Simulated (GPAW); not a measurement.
YAu: single point with RPBE+D3(BJ)

YAu:

```
CELL_PARAMETERS angstrom
3.65148 0.00000 0.00000
0.00000 3.65148 0.00000
0.00000 0.00000 3.65148
ATOMIC_POSITIONS crystal
Au 0.00000 0.00000 0.00000
Y 0.50000 0.50000 0.50000
```

The cell isn't the ideal one: volume scaled by 1.08.

```yaml
Program: GPAW 26.7.0
Task: single point
Functional: RPBE
Dispersion: D3(BJ)
Potentials_or_basis: the program's PAW data sets (release 1.2.1) made for this functional
Cutoff: 600 eV
Basis: pw
k_mesh: 8 × 8 × 8
Occupations: methfessel-paxton, width 0.1 eV
Spin: no spin polarisation
Smearing_order: 1
Maxiter: 150
```

```
Pressure                   : -26.4 GPa
Band gap on the k mesh     : none (metal or under the smearing width)
Dispersion energy per atom : -2.749 eV
```

Levels at points of the mesh, in eV from the Fermi level:
```tsv
k point	band 9	band 10	band 11	band 12	band 13	band 14
(0.00, 0.00, 0.00)	-4.40	-4.40	0.72	0.72	3.95	3.95
(0.50, 0.00, 0.00)	-4.26	-3.27	-3.08	0.01	1.23	1.23
(0.50, 0.50, 0.00)	-3.80	-2.83	0.01	0.01	1.16	3.28
(0.50, 0.50, 0.50)	-3.78	-1.67	-1.67	-1.67	-0.20	4.85
```

Run time: 29 s on 1 thread of Intel(R) Xeon(R) Platinum 8259CL CPU @ 2.50GHz (Skylake/Cascade Lake), on a shared host, peak memory 0.18 GiB.

Caveat: with these Cu and Au data sets, volumes or pressures lay over 1.5 % or 2 GPa off other programs in two to four cells of ten; this smearing can pin the Fermi level at a band edge; so large a pressure means that the cell lies far from this level's equilibrium, or that cutoff or potentials fall short; pairwise dispersion overbinds metals, which lowers pressure and volume. Spin-orbit coupling is left out, which matters for the levels of Au.
